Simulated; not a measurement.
Runs of the program on TiCo. Symmetry: Pm-3m, No. 221, cubic system. The conventional cell has a = 2.986 Å, b = 2.986 Å, c = 2.986 Å, α = 90.00°, β = 90.00°, γ = 90.00°. Co (site symmetry m-3m) has 8 Ti at 2.59 Å as nearest neighbours. Ti (site symmetry m-3m) has 8 Co at 2.59 Å as nearest neighbours. The cell comes from a database or a generator and needn't be the stable form of this composition.

```csv
task,level,cell,k mesh,cutoff (eV),smearing,gap on the mesh (eV),pressure (GPa),moment (μB),relaxed volume (Å³/atom)
relaxation of cell and atoms,PBE,relaxed,9 × 9 × 9,-,fermi-dirac 0.05 eV,-,0.0,0.83,(a)
relaxation of cell and atoms,LDA,relaxed,9 × 9 × 9,-,fermi-dirac 0.05 eV,-,0.0,0.42,12.23
single point,PBE,as given,9 × 9 × 9,279,gaussian 0.022 eV,none,-0.5,(b),-
phonons,PBEsol,as given,7 × 7 × 7,297,fermi-dirac 0.05 eV,none,-,(c),-
relaxation of cell and atoms,RPBE+D3(BJ),relaxed,9 × 9 × 9,-,fermi-dirac 0.05 eV,-,0.0,0.54,11.03
```

Alike in all rows: potentials or basis all-electron LAPW, scalar-relativistic; spin collinear, ferromagnetic start; basis error allowed 0.001 eV/atom.

Problem. Fill in the values left out.

Solution. (a) 13.28; (b) 0.84; (c) 0.82.

Caveats: the k mesh is thin for a metal, which can move the energy by tens of meV per atom (some runs); a metal's response needs a denser mesh (some runs); the volume moved by over 15 % (some runs).

A gap of «none» marks a metal or a gap under the smearing width.

The runs don't all hold the same shells in valence.

Wall times: PBE single point (2 atoms), 15 s; PBE cell relaxation (2 atoms), 25 s; LDA cell relaxation (2 atoms), 32 s; PBEsol phonon run, 42 s; RPBE+D3(BJ) cell relaxation (2 atoms), 43 s. They ran on 2 threads of Arm Neoverse V2. The times give a sense of scale, and aren't a controlled comparison. The hosts were shared, so the times are rough. The program was a development build.
